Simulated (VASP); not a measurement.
# GaAs: single point with PBE

Crystal: GaAs.

```
CELL_PARAMETERS angstrom
3.99359 0.00000 0.00000
-1.99680 3.45855 0.00000
0.00000 0.00000 6.58611
ATOMIC_POSITIONS crystal
As 0.66667 0.33333 0.87402
As 0.33333 0.66667 0.37402
Ga 0.66667 0.33333 0.49998
Ga 0.33333 0.66667 0.99998
```

Measurements of this composition are mostly on another form, of space group No. 216.

```
Program                : VASP 6.6.1
Task                   : single point
Functional             : PBE
Potentials or basis    : VASP PAW PBE potentials, release 64 (As, Ga_d)
Cutoff                 : 520 eV
k mesh                 : 8 × 8 × 4
Occupations            : gaussian, width 0.029 eV
Spin                   : no spin polarisation
Further INCAR settings : ALGO = Normal; EDIFF = 1e-06; NBANDS = 26
```

The pressure is 2.9 GPa and the largest force is 0.015 eV/Å. The band gap on the k mesh is 0.47 eV, direct.

Forces in eV/Å, atoms in the order of the input:
```
As   0.000  0.000 -0.015
As   0.000  0.000 -0.015
Ga   0.000  0.000  0.015
Ga   0.000  0.000  0.015
```

Stress tensor (GPa, compression positive):
```
2.95 0.00 0.00
0.00 2.95 0.00
0.00 0.00 2.84
```

Levels at points of the mesh, in eV from the valence-band top:
```csv
k point,band 14,band 15,band 16,band 17,band 18,band 19,band 20,band 21,band 22,band 23
"(0.00, 0.00, 0.00)",-1.25,-1.25,-0.18,0.00,0.00,0.47,0.71,3.48,3.48,3.84
"(0.50, 0.00, 0.00)",-5.85,-4.11,-2.72,-2.42,-1.22,1.32,2.29,3.79,4.55,5.53
"(0.00, 0.00, 0.50)",-4.27,-0.71,-0.71,-0.71,-0.71,1.43,1.43,4.29,4.29,4.29
"(0.50, 0.00, 0.50)",-6.73,-2.21,-2.21,-2.09,-2.09,1.28,1.28,2.91,2.91,6.81
```

Wall time 38 s on 1 thread of AMD EPYC 9R45 (Zen 5), on a shared host, peak memory 0.2 GiB.

A k mesh can miss the band edges. A hybrid or GW would open this gap; PBE tends to underestimate it.
